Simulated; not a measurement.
## HgSe under changes of volume

One of the cells (24.506 Å³/atom); the others are scaled copies at fixed shape and fractional positions:

```xyz
2
Lattice="0.0000 2.9046 2.9046 2.9046 0.0000 2.9046 2.9046 2.9046 0.0000" Properties=species:S:1:pos:R:3 pbc="T T T"
Hg    0.0000    0.0000    0.0000
Se    2.9046    2.9046    2.9046
```

Measurements of this composition are mostly on another form, of space group No. 216.

| Quantity | Value |
| --- | --- |
| Program | unnamed code |
| Functional | PBE |
| Potentials or basis | all-electron LAPW, scalar-relativistic |
| Cutoff | 234 eV (chosen from the basis error) |
| Basis error allowed | 0.0005 eV/atom |
| k mesh | 8 × 8 × 8 |
| Occupations | fermi-dirac, width 0.05 eV |
| Spin | no spin polarisation |

```csv
volume (Å³/atom),energy over the lowest point (meV/atom),pressure (GPa)
23.035,13.40,3.6
23.525,4.76,2.1
24.015,0.46,0.8
24.506,0.00,-0.4
24.996,?,?
25.486,8.81,-2.4
25.976,17.32,-3.2
```

Q: What does the run at 24.996 Å³/atom give?

A: Energy over the lowest point 2.91 meV/atom; pressure -1.5 GPa.

Worked out: A Birch-Murnaghan fit of order 3 (a polynomial in V^(-2/3)) to the other rows has its minimum at 24.32 Å³/atom with B0 = V·E''(V) = 57 GPa and B' = 5.3. It gives 2.92 meV/atom at 24.996 Å³/atom, against the run's 2.91, and -dE/dV = -1.5 GPa, against -1.5.

Energies are extrapolated to zero smearing.

The runs don't all hold the same shells in valence.

Run times: 7 timed runs behind this (PBE single point; inputs of 2 atoms) took 5.5 to 7.2 s of wall time each (median 6.1 s), on one thread of Intel Xeon 6975P-C (Granite Rapids). Launch command: `dft run input.yaml --threads 1 --pin off --max-ram 3072MiB --backend cpu --events-out ev --progress --plain --runs-dir out`. The hosts were shared, so the times are rough. The program was a development build.
